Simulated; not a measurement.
Input and command of a calculation (plane waves; scalar-relativistic PAW potentials unless the input names others):

```yaml
crystal:
  lattice:
    - [-1.9146974837, -1.9146974837, -4.377789133]
    - [1.9146974837, 1.9146974837, -4.377789133]
    - [1.9146974837, -1.9146974837, 4.377789133]
  atoms:
    - { symbol: Ta, position: [0.5, 0.5, 0.0] }
    - { symbol: Ga, position: [0.0, 0.0, 0.0] }
    - { symbol: Ga, position: [0.75, 0.25, 0.5] }
    - { symbol: Ga, position: [0.25, 0.75, 0.5] }
basis:
  ecutwfc: 420
kpoints:
  mp_grid: { grid: [0, 16, 16] }
hamiltonian:
  xc: pbe
scf:
  occupations: { method: gaussian, width: 0.1 }
  max_iter: 60
output:
  forces: true
  eigenvalues: true
  stress: true
```

```bash
dft run input.yaml --threads 2 --pin off --max-ram 6144MiB --backend cpu --events-out ev --progress --plain --runs-dir out
```

What will the program do with this input?

The program refuses it, because of a mesh with a zero (kpoints.mp_grid.grid: [16, 16, 16] → [0, 16, 16]). With the sound run's settings it is accepted.

Abridged log:
```
Error: invalid value for `kpoints.mp_grid.grid`: each dimension must be in 1..=255
```